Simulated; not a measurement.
## MoS2: the effect of functional

MoS2:

```
Mo S
1.0
     3.29076    0.00000    0.00000
    -1.64538    2.84989    0.00000
     0.00000    0.00000    6.43628
Mo S
1 2
Direct
  0.00000 0.00000 0.50000
  0.66667 0.33333 0.74468
  0.33333 0.66667 0.25532
```

Measurements of this composition are mostly on another form, of space group No. 194.

The cell isn't the ideal one: volume scaled by 1.06.

Alike in all runs:

- Program: an electronic-structure code
- Task: single point
- Potentials or basis: all-electron LAPW, scalar-relativistic
- Basis error allowed: 0.002 eV/atom
- k mesh: 9 × 9 × 4
- Occupations: fermi-dirac, width 0.05 eV
- Spin: no spin polarisation

Problem. One run gave: pressure -7.0 GPa; largest force 0.79 eV/Å. Which functional did it use?
A. LDA
B. r2SCAN
C. PBEsol

Solution. B.

| functional | cutoff | pressure (GPa) | largest force (eV/Å) |
| --- | --- | --- | --- |
| LDA | 229 eV (chosen from the basis error) | -12.2 | 0.98 |
| PBEsol | 228 eV (chosen from the basis error) | -9.9 | 0.83 |
| r2SCAN | 228 eV (chosen from the basis error) | -7.0 | 0.79 |

Caveats: this functional lacks dispersion, which binds the layers, so the pressure and a relaxed spacing across them are unreliable (some runs).

Wall times with 3 atoms in the input: LDA single point, 8.4 s on 2 threads of Arm Neoverse V2; PBEsol single point, 9.9 s on 2 threads of Arm Neoverse V1; r2SCAN single point, 10 s on 2 threads of Arm Neoverse V2. This isn't a like-for-like benchmark. The hosts were shared with other jobs. The program was a development build.
